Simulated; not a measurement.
## YP: do energies and stresses tell the same story?

Theory: DFT PBE, scalar-relativistic, plane waves, PAW.

Cutoff 420 eV; k points 14×14×14 on the computed 2-atom cell (Γ-centred); Gaussian smearing, width 0.10 eV; no spin polarisation.

Relaxed cell: Fm-3m, a = 5.670 Å, b = 5.670 Å, c = 5.670 Å, α = 90.00°, β = 90.00°, γ = 90.00°, 2 atoms in the primitive cell. Whether it is the stable form of this composition wasn't checked.

Energies at zero smearing and pressures from the stress tensor, at volumes with shape and atoms relaxed:
| V (Å³/atom) | E − E(first) (meV/atom) | P (GPa) |
| --- | --- | --- |
| 20.055 | 0.00 | 13.95 |
| 20.739 | -50.16 | 9.66 |
| 21.422 | -83.31 | 5.95 |
| 22.106 | -101.75 | 2.75 |
| 22.790 | -107.45 | -0.01 |
| 23.473 | -102.18 | -2.40 |
| 24.157 | -87.43 | -4.46 |
| 25.069 | -55.26 | -6.78 |

Check P = −dE/dV between neighbouring volumes, and get the bulk modulus from the pressures alone.

With 1 eV/Å³ = 160.2 GPa:
```csv
middle V (Å³/atom),−ΔE/ΔV (GPa),mean P (GPa)
20.397,11.755,11.803
21.080,7.768,7.805
21.764,4.320,4.352
22.448,1.337,1.369
23.132,-1.237,-1.207
23.815,-3.456,-3.430
24.613,-5.653,-5.618
```

The two differ by 0.05 GPa at most. The mean of two end pressures misses the average over a step by about ΔV² P″/12, up to 0.05 GPa here; with that taken off 0.01 GPa remains. Around V = 22.790 Å³/atom, the two neighbours give B = −V ΔP/ΔV = 22.790 × 5.15 / 1.367 = 85.9 GPa, against B0 = 85.5 GPa from the Birch–Murnaghan fit of the energies.

Cost: 9 runs of about 0.84 core-minutes in all, on Arm Neoverse V2 (shared hosts).